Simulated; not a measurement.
Computed with DFT PBE, scalar-relativistic, plane waves, PAW. Settings: cutoff 420 eV, Γ-centred meshes spaced at most about 0.3 Å⁻¹ (2π included), Gaussian smearing. No spin polarisation.

These are static total energies at zero pressure.

Question: Order these relaxed structures of Al₄C₃ by energy, lowest first, with the energy over the lowest of them.
1.

Space group R-3m:H (No. 166). a = 3.260 Å, b = 3.260 Å, c = 24.281 Å, α = 90.00°, β = 90.00°, γ = 120.00°
```
atom  site  symmetry       x       y       z
  Al    6c        3m  0.6667  0.3333  0.7091
  Al    6c        3m  0.3333  0.6667  0.7954
   C    6c        3m  0.3333  0.6667  0.8901
   C    3a       -3m  0.0000  0.0000  0.0000
```

2.

Space group R-3m:H (No. 166). a = 3.354 Å, b = 3.354 Å, c = 25.123 Å, α = 90.00°, β = 90.00°, γ = 120.00°
```tsv
atom	site	symmetry	x	y	z
Al	6c	3m	0.3333	0.6667	0.8732
Al	6c	3m	0.6667	0.3333	0.9632
C	6c	3m	0.3333	0.6667	0.9499
C	3b	-3m	0.6667	0.3333	0.8333
```

Answer: 2 (0 meV/atom), 1 (204 meV/atom). Counting C atoms around Al (those within 1.25 times the shortest such distance or 1.15 times the sum of covalent radii; a plus sign parts nearer from farther groups; a slash parts the counts of unlike sites): cell 2 has Al 1+3/3+1; cell 1 has Al 3+1/3+3. Origin: cell 1, invented; cell 2, reached from a cell as deposited in COD, among other starts.

Cells relaxed within their symmetry can be saddle points. Some candidate types were left out of the draw beforehand, so a known form may be missing.
